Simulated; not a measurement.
Two states of VClO

```
V Cl O
1.0
     7.55727    0.00000    0.00000
     0.00000    3.29881    0.00000
     0.00000    0.00000    7.90714
V Cl O
4 4 4
Direct
  0.00000 0.50000 0.11480
  0.50000 0.50000 0.11480
  0.25000 0.00000 0.88520
  0.75000 0.00000 0.88520
  0.00000 0.00000 0.32790
  0.50000 0.00000 0.32790
  0.25000 0.50000 0.67210
  0.75000 0.50000 0.67210
  0.00000 0.00000 0.95420
  0.50000 0.00000 0.95420
  0.25000 0.50000 0.04580
  0.75000 0.50000 0.04580
```

The numbers come from plane-wave PAW DFT: PBE, with U_eff = 1.93 eV on V d (all-electron-ortho-atomic projectors), 420 eV, 3×6×3 Γ-centred k points, fermi-dirac occupations (width 0.1 eV). Nothing was relaxed.

State A: V1 up, V2 down, V3 up, V4 down (collinear spin). State B: V1 up, V2 up, V3 up, V4 up (collinear spin).

**Question.** Compare the two self-consistent states.

**Answer.** State A is lower by 2.9 meV an atom at zero smearing.

```csv
state,free energy (meV/atom),largest moment in a small sphere (μB),net moment (μB/cell),gap on mesh (eV),pressure (GPa),largest force (eV/Å)
A,0.0,1.50,0.00,1.28,4.6,0.31
B,2.6,1.52,8.00,0.78,4.8,0.31
```

Origin: a database entry at a rescaled volume. Caveats: an odd or shifted mesh can miss the band edges, so this level's true gap may be smaller.

Cost: of two timed runs behind this (inputs of 12 atoms), the shorter took 67 s of wall time and the longer 1.7 min, on 2 threads of Arm Neoverse V2. Launch command: `dft run input.yaml --threads 2 --pin off --max-ram 5120MiB --backend cpu --events-out ev --progress --plain --runs-dir out`. The hosts were shared with other jobs. The program was a development build.
